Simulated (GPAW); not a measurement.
The system is Sn.

```
Sn
1.0
    -1.66644    1.70779    2.18280
     1.79387   -1.85892    2.39165
     1.69371    1.88544   -2.29756
Sn
1
Direct
  0.00000 0.00000 0.00000
```

This isn't the form of Sn at room conditions, which is tetragonal (white tin).

The cell isn't the ideal one: cell sheared at random, sigma 0.06, atoms nudged by 0.01 Å.

- Program: GPAW 26.7.0
- Task: relaxation of cell and atoms
- Functional: revPBE
- Dispersion: D3(BJ)
- Potentials or basis: the program's PAW data sets (release 1.2.1) made for this functional
- Cutoff: 600 eV
- Basis: pw
- k mesh: 8 × 8 × 9
- Occupations: fermi-dirac, width 0.05 eV
- Spin: no spin polarisation

At the start: pressure -3.7 GPa; volume 28.61 Å³/atom.

**Question.** How do energy, volume and symmetry change on relaxing?

**Answer.** Over 8 steps the energy falls by 66.2 meV/atom and the volume is 26.01 Å³/atom (-9.1 %); space group I4/mmm (No. 139, to 0.05 Å).

The path:
```tsv
step	energy change (eV)	largest force (eV/Å)	pressure (GPa)	volume (Å³)
1	0.0000	0.0000	-3.74	28.61
2	-0.0234	0.0000	-2.75	27.80
3	-0.0564	0.0000	2.42	25.03
4	-0.0620	0.0000	0.37	25.86
5	-0.0643	0.0000	0.25	25.90
6	-0.0661	0.0000	-0.01	26.01
7	-0.0661	0.0000	-0.03	26.02
8	-0.0662	0.0000	-0.03	26.01
```

Final structure:
```xyz
1
Lattice="-1.7301 1.7237 2.2047 1.7284 -1.7352 2.2005 1.7080 1.7133 -2.2092" Properties=species:S:1:pos:R:3 pbc="T T T"
Sn    0.0000    0.0000    0.0000
```

Caveat: the real-space grid changes only in steps as the cell moves; pairwise dispersion overbinds metals, which lowers pressure and volume.

Cost: the revPBE+D3(BJ) cell relaxation behind this took 2.8 min of wall time on one thread of Intel Xeon 6975P-C (Granite Rapids). The host was shared with other jobs.
